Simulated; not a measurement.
InAg3: equation of state with r2SCAN

Crystal: InAg3.

```
In Ag
1.0
     4.14400    0.00000    0.00000
     0.00000    4.14400    0.00000
     0.00000    0.00000    4.14400
In Ag
1 3
Direct
  0.00000 0.00000 0.00000
  0.50000 0.50000 0.00000
  0.50000 0.00000 0.50000
  0.00000 0.50000 0.50000
```

| Quantity | Value |
| --- | --- |
| Program | unnamed code |
| Task | equation of state |
| Functional | r2SCAN |
| Potentials or basis | built-in PAW |
| Cutoff | 500 eV |
| Density cutoff | 2000 eV |
| k mesh | 7 × 7 × 7 |
| Occupations | fermi-dirac, width 0.05 eV |
| Spin | no spin polarisation |

```
Equilibrium volume                      : 18.33 Å³/atom
Bulk modulus                            : 92 GPa
Pressure derivative of the bulk modulus : 5.9
```

Energy against volume, from the lowest point:
| volume (Å³/atom) | energy (meV/atom) |
| --- | --- |
| 16.723 | 49.51 |
| 17.079 | 28.36 |
| 17.435 | 13.57 |
| 17.791 | 4.36 |
| 18.147 | 0.04 |
| 18.503 | 0.00 |
| 18.858 | 3.68 |

All runs of the series together: 26 s on 2 threads of AMD EPYC 7R13 Processor (Zen 3) (shared host).

Caveat: the PAW data sets were made with another functional, which shifts forces and pressure a little. Zero-point motion and thermal expansion aren't in these numbers.
